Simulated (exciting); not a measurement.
# LuAs (Fm-3m) in exciting: a series of runs

The runs below take LuAs through band structure, with PBE.

Program: exciting sodium. These are calculated values, not measurements. Logs are shortened: lines on timing, memory, paths and dates and some standing lists are left out, and cuts for length are marked.

### 1 The crystal as given

Symmetry: Fm-3m, No. 225, cubic system. Conventional cell: a = 5.676 Å, b = 5.676 Å, c = 5.676 Å, α = 90.00°, β = 90.00°, γ = 90.00°. Lu (site symmetry m-3m) is surrounded by 6 As at 2.84 Å. Around As (site symmetry m-3m) lie 6 Lu at 2.84 Å.

The cell is a database's computed one.

### 2 Band structure, PBE

Contents of input.xml:

```xml
<input>
  <title>LuAs</title>
  <structure speciespath="./" tshift="false">
    <crystal scale="1">
      <basevect>0.000000000000 5.363403201277 5.363403201277</basevect>
      <basevect>5.363403201277 0.000000000000 5.363403201277</basevect>
      <basevect>5.363403201277 5.363403201277 0.000000000000</basevect>
    </crystal>
    <species speciesfile="Lu.xml" rmt="2.3">
      <atom coord="0.500000000000 0.500000000000 0.500000000000"/>
    </species>
    <species speciesfile="As.xml" rmt="2">
      <atom coord="0.000000000000 0.000000000000 0.000000000000"/>
    </species>
  </structure>
  <groundstate do="fromscratch" ngridk="8 8 8" rgkmax="9" gmaxvr="14" lmaxapw="10" lmaxmat="10" lmaxvr="8" xctype="GGA_PBE" stype="Fermi Dirac" swidth="0.00183747" nempty="10" ValenceRelativity="iora*" epsengy="1e-05" epspot="1e-05" maxscl="60" outputlevel="normal"/>
  <properties>
    <bandstructure>
      <plot1d>
        <path steps="80">
          <point coord="0 0 0" label="G"/>
          <point coord="0.5 0 0.5" label="X"/>
          <point coord="0.5 0.25 0.75" label="W"/>
          <point coord="0.375 0.375 0.75" label="K"/>
          <point coord="0 0 0" label="G"/>
          <point coord="0.5 0.5 0.5" label="L"/>
          <point coord="0.625 0.25 0.625" label="U"/>
          <point coord="0.5 0.25 0.75" label="W"/>
          <point coord="0.5 0.5 0.5" label="L"/>
          <point coord="0.375 0.375 0.75" label="K" breakafter="true"/>
          <point coord="0.625 0.25 0.625" label="U"/>
          <point coord="0.5 0 0.5" label="X"/>
        </path>
      </plot1d>
    </bandstructure>
    <dos nwdos="300" winddos="-0.6 0.5" inttype="tetra" ngrdos="100" nsmdos="2" lmirep="true"/>
  </properties>
</input>
```

Potentials or basis: all-electron LAPW+lo, shipped species files, valence relativity iora*.

The run is started by

```
OMP_NUM_THREADS=1 exciting_smp
```

INFO.OUT:

```text
================================================================================
EXCITING SODIUM started
[... 10 lines left out ...]

 Lattice vectors (cartesian) :
      0.0000000000      5.3634032013      5.3634032013
      5.3634032013      0.0000000000      5.3634032013
      5.3634032013      5.3634032013      0.0000000000

 Reciprocal lattice vectors (cartesian) :
     -0.5857461272      0.5857461272      0.5857461272
      0.5857461272     -0.5857461272      0.5857461272
      0.5857461272      0.5857461272     -0.5857461272

 Unit cell volume                           :     308.5683202173
 Brillouin zone volume                      :       0.8038745302

 Species :    1 (Lu)
     parameters loaded from                 :    Lu.xml
     name                                   :    lutetium
     nuclear charge                         :     -71.00000000
     electronic charge                      :      71.00000000
     atomic mass                            :  318945.32950000
     muffin-tin radius                      :       2.30000000
     # of radial points in muffin-tin       :     450

     atomic positions (lattice) :
       1 :   0.50000000  0.50000000  0.50000000

 Species :    2 (As)
     parameters loaded from                 :    As.xml
     name                                   :    arsenic
     nuclear charge                         :     -33.00000000
     electronic charge                      :      33.00000000
     atomic mass                            :  136573.72190000
     muffin-tin radius                      :       2.00000000
     # of radial points in muffin-tin       :     350

     atomic positions (lattice) :
       1 :   0.00000000  0.00000000  0.00000000

 Total number of atoms per unit cell        :       2

 Spin treatment                             :    spin-unpolarised

 Number of Bravais lattice symmetries       :      48
 Number of crystal symmetries               :      48

 k-point grid                               :       8    8    8
 Total number of k-points                   :      29
 k-point set is reduced with crystal symmetries

 R^MT_min * |G+k|_max (rgkmax)              :       9.00000000
 Species with R^MT_min                      :       2 (As)
 Maximum |G+k| for APW functions            :       4.50000000
 Maximum |G| for potential and density      :      14.00000000

 G-vector grid sizes                        :      36    36    36
 Total number of G-vectors                  :   14331

 Maximum angular momentum used for
     APW functions                          :      10
     computing H and O matrix elements      :      10
     potential and density                  :       8
     inner part of muffin-tin               :       2

 Total nuclear charge                       :    -104.00000000
 Total electronic charge                    :     104.00000000
 Total core charge                          :      64.00000000
 Total valence charge                       :      40.00000000

 Number of empty states                     :      10
 Total number of valence states             :      31

 Maximum Hamiltonian size                   :     565
 Maximum number of plane-waves              :     531
 Total number of local-orbitals             :      34

 Exchange-correlation type                  :      20
[... 23 lines left out ...]
+ SCF iteration number :    1                                                  +
++++++++++++++++++++++++++++++++++++++++++++++++++++++++++++++++++++++++++++++++
 Total energy                               :    -16832.87794124
 _______________________________________________________________
 Fermi energy                               :         0.28224963
 Kinetic energy                             :     18573.32864911
 Coulomb energy                             :    -35020.12590473
 Exchange energy                            :      -380.21517701
 Correlation energy                         :        -5.86550860

 DOS at Fermi energy (states/Ha/cell)       :         2.09420304

 Electron charges :
     core                                   :        64.00000000
     core leakage                           :         0.00165310
     valence                                :        40.00000000
     interstitial                           :         5.28361727
     charge in muffin-tin spheres :
                  atom     1    Lu          :        68.08037982
                  atom     2    As          :        30.63600291
     total charge in muffin-tins            :        98.71638273
     total charge                           :       104.00000000

++++++++++++++++++++++++++++++++++++++++++++++++++++++++++++++++++++++++++++++++
+ SCF iteration number :    2                                                  +
++++++++++++++++++++++++++++++++++++++++++++++++++++++++++++++++++++++++++++++++
 Total energy                               :    -16843.19386320
 _______________________________________________________________
 Fermi energy                               :         0.28594664
 Kinetic energy                             :     18567.02967857
 Coulomb energy                             :    -35023.95824721
 Exchange energy                            :      -380.39529631
 Correlation energy                         :        -5.86999826

 DOS at Fermi energy (states/Ha/cell)       :         9.20857046

 Electron charges :
     core                                   :        64.00000000
     core leakage                           :         0.00166742
     valence                                :        40.00000000
     interstitial                           :         5.29880461
     charge in muffin-tin spheres :
                  atom     1    Lu          :        68.19153733
                  atom     2    As          :        30.50965805
     total charge in muffin-tins            :        98.70119539
     total charge                           :       104.00000000

 RMS change in effective potential (target) :  0.586731E-01  ( 0.100000E-04)
 Absolute change in total energy   (target) :   10.3159      ( 0.100000E-04)
 Charge distance                   (target) :  0.332681E-02  ( 0.100000E-04)

++++++++++++++++++++++++++++++++++++++++++++++++++++++++++++++++++++++++++++++++
+ SCF iteration number :    3                                                  +
++++++++++++++++++++++++++++++++++++++++++++++++++++++++++++++++++++++++++++++++
 Total energy                               :    -16842.91481664
 _______________________________________________________________
 Fermi energy                               :         0.29009390
 Kinetic energy                             :     18566.70468004
 Coulomb energy                             :    -35023.37381788
 Exchange energy                            :      -380.37470221
 Correlation energy                         :        -5.87097658

 DOS at Fermi energy (states/Ha/cell)       :         8.67770226

 Electron charges :
     core                                   :        64.00000000
     core leakage                           :         0.00166578
     valence                                :        40.00000000
     interstitial                           :         5.31222632
     charge in muffin-tin spheres :
                  atom     1    Lu          :        68.22941735
                  atom     2    As          :        30.45835633
     total charge in muffin-tins            :        98.68777368
     total charge                           :       104.00000000
[... 268 lines left out ...]
 DOS at Fermi energy (states/Ha/cell)       :         8.20054733

 Electron charges :
     core                                   :        64.00000000
     core leakage                           :         0.00165005
     valence                                :        40.00000000
     interstitial                           :         5.31615343
     charge in muffin-tin spheres :
                  atom     1    Lu          :        68.25683208
                  atom     2    As          :        30.42701449
     total charge in muffin-tins            :        98.68384657
     total charge                           :       104.00000000

 RMS change in effective potential (target) :  0.279704E-08  ( 0.100000E-04)
 Absolute change in total energy   (target) :  0.512176E-06  ( 0.100000E-04)
 Charge distance                   (target) :  0.691223E-09  ( 0.100000E-04)

++++++++++++++++++++++++++++++++++++++++++++++++++++++++++++++++++++++++++++++++
+ SCF iteration number :   14                                                  +
++++++++++++++++++++++++++++++++++++++++++++++++++++++++++++++++++++++++++++++++
 Total energy                               :    -16842.35394021
 _______________________________________________________________
 Fermi energy                               :         0.29678789
 Kinetic energy                             :     18566.57427015
 Coulomb energy                             :    -35022.69178574
 Exchange energy                            :      -380.36478298
 Correlation energy                         :        -5.87164164

 DOS at Fermi energy (states/Ha/cell)       :         8.20054781

 Electron charges :
     core                                   :        64.00000000
     core leakage                           :         0.00165005
     valence                                :        40.00000000
     interstitial                           :         5.31615343
     charge in muffin-tin spheres :
                  atom     1    Lu          :        68.25683208
                  atom     2    As          :        30.42701449
     total charge in muffin-tins            :        98.68384657
     total charge                           :       104.00000000

 RMS change in effective potential (target) :  0.517191E-08  ( 0.100000E-04)
 Absolute change in total energy   (target) :  0.761356E-06  ( 0.100000E-04)
 Charge distance                   (target) :  0.454030E-09  ( 0.100000E-04)

++++++++++++++++++++++++++++++++++++++++++++++++++++++++++++++++++++++++++++++++
| Convergency criteria checked for the last 2 iterations                       +
| Convergence targets achieved. Performing final SCF iteration                 +
++++++++++++++++++++++++++++++++++++++++++++++++++++++++++++++++++++++++++++++++
 Total energy                               :    -16842.35393880
 _______________________________________________________________
 Fermi energy                               :         0.29678789
 Kinetic energy                             :     18566.57427032
 Coulomb energy                             :    -35022.69178459
 Exchange energy                            :      -380.36478290
 Correlation energy                         :        -5.87164164

 DOS at Fermi energy (states/Ha/cell)       :         8.20054602

 Electron charges :
     core                                   :        64.00000000
     core leakage                           :         0.00165005
     valence                                :        40.00000000
     interstitial                           :         5.31615343
     charge in muffin-tin spheres :
                  atom     1    Lu          :        68.25683208
                  atom     2    As          :        30.42701449
     total charge in muffin-tins            :        98.68384657
     total charge                           :       104.00000000

++++++++++++++++++++++++++++++++++++++++++++++++++++++++++++++++++++++++++++++++
[... 12 lines left out ...]
| EXCITING SODIUM stopped                                                      =
================================================================================
```

Wall time 2.9 min (1 thread of Arm Neoverse V2, shared host); peak memory 0.14 GiB.

Results:

- Free energy: -458303.8007 eV
- Band gap on the k mesh: none (metal or under the smearing width)
- All electrons inside the program's atomic spheres: Lu 68.26; As 30.43 (radii Lu 2.3, As 2.0 bohr)

Levels at the corners of the path, in eV from the Fermi level:
```tsv
point	band 18	band 19	band 20	band 21	band 22	band 23
Γ	0.71	0.71	0.71	1.61	1.61	1.61
X	-3.21	-0.79	-0.79	-0.42	2.96	3.68
W	-2.69	-2.69	-2.63	3.13	3.13	3.44
K	-3.11	-2.98	-1.47	1.37	4.39	4.56
Γ	0.71	0.71	0.71	1.61	1.61	1.61
L	-4.74	-2.03	-2.03	3.85	4.28	4.28
U	-3.11	-2.98	-1.47	1.37	4.39	4.56
W	-2.69	-2.69	-2.63	3.13	3.13	3.44
L	-4.74	-2.03	-2.03	3.85	4.28	4.28
K	-3.11	-2.98	-1.47	1.37	4.39	4.56
U	-3.11	-2.98	-1.47	1.37	4.39	4.56
X	-3.21	-0.79	-0.79	-0.42	2.96	3.68
```

States per cell in windows of 0.5 eV (zero at the Fermi level; states under -8 eV left out):
| from (eV) | total | Lu1 f | Lu1 d | As2 p | As2 s | Lu1 s | Lu1 p |
| --- | --- | --- | --- | --- | --- | --- | --- |
| -8.0 | 0.00 | 0.00 | 0.00 | 0.00 | 0.00 | 0.00 | 0.00 |
| -7.5 | 0.00 | 0.00 | 0.00 | 0.00 | 0.00 | 0.00 | 0.00 |
| -7.0 | 0.00 | 0.00 | 0.00 | 0.00 | 0.00 | 0.00 | 0.00 |
| -6.5 | 0.00 | 0.00 | 0.00 | 0.00 | 0.00 | 0.00 | 0.00 |
| -6.0 | 0.00 | 0.00 | 0.00 | 0.00 | 0.00 | 0.00 | 0.00 |
| -5.5 | 1.06 | 1.02 | 0.00 | 0.01 | 0.00 | 0.00 | 0.00 |
| -5.0 | 8.52 | 8.19 | 0.01 | 0.06 | 0.00 | 0.01 | 0.00 |
| -4.5 | 0.40 | 0.05 | 0.01 | 0.06 | 0.00 | 0.02 | 0.00 |
| -4.0 | 0.68 | 0.03 | 0.03 | 0.13 | 0.01 | 0.03 | 0.01 |
| -3.5 | 0.56 | 0.01 | 0.02 | 0.11 | 0.01 | 0.01 | 0.02 |
| -3.0 | 0.46 | 0.01 | 0.03 | 0.10 | 0.00 | 0.00 | 0.01 |
| -2.5 | 1.03 | 0.01 | 0.10 | 0.24 | 0.00 | 0.00 | 0.02 |
| -2.0 | 1.51 | 0.02 | 0.18 | 0.39 | 0.00 | 0.01 | 0.02 |
| -1.5 | 0.72 | 0.01 | 0.07 | 0.19 | 0.00 | 0.00 | 0.01 |
| -1.0 | 0.33 | 0.01 | 0.03 | 0.09 | 0.00 | 0.00 | 0.01 |
| -0.5 | 0.13 | 0.00 | 0.02 | 0.03 | 0.00 | 0.00 | 0.00 |
| 0.0 | 0.11 | 0.00 | 0.02 | 0.01 | 0.00 | 0.00 | 0.00 |
| 0.5 | 0.16 | 0.00 | 0.04 | 0.01 | 0.00 | 0.00 | 0.00 |
| 1.0 | 0.27 | 0.00 | 0.07 | 0.02 | 0.00 | 0.00 | 0.00 |
| 1.5 | 0.40 | 0.00 | 0.13 | 0.02 | 0.00 | 0.00 | 0.00 |
| 2.0 | 0.50 | 0.00 | 0.16 | 0.02 | 0.00 | 0.01 | 0.00 |
| 2.5 | 0.81 | 0.00 | 0.28 | 0.03 | 0.01 | 0.01 | 0.00 |
| 3.0 | 0.91 | 0.00 | 0.33 | 0.03 | 0.02 | 0.02 | 0.00 |
| 3.5 | 1.44 | 0.00 | 0.56 | 0.03 | 0.03 | 0.06 | 0.01 |
| 4.0 | 1.72 | 0.00 | 0.79 | 0.06 | 0.02 | 0.04 | 0.01 |
| 4.5 | 0.83 | 0.00 | 0.39 | 0.05 | 0.01 | 0.01 | 0.01 |
| 5.0 | 1.38 | 0.01 | 0.62 | 0.07 | 0.03 | 0.01 | 0.02 |
| 5.5 | 0.89 | 0.00 | 0.30 | 0.04 | 0.05 | 0.01 | 0.03 |
| 6.0 | 0.77 | 0.00 | 0.23 | 0.04 | 0.05 | 0.01 | 0.03 |
| 6.5 | 0.49 | 0.00 | 0.11 | 0.04 | 0.03 | 0.01 | 0.02 |
| 7.0 | 0.69 | 0.00 | 0.12 | 0.05 | 0.02 | 0.02 | 0.04 |
| 7.5 | 0.43 | 0.00 | 0.07 | 0.03 | 0.01 | 0.01 | 0.03 |

Caveat: the log's total energy holds no entropy term; the free energy is that total less TS from the occupations; the tetrahedron DOS on this energy grid can lose part of the weight of narrow d or f bands; spin-orbit coupling is left out, which moves the levels of the heavy elements.

(Continued in part 2 of 2.)
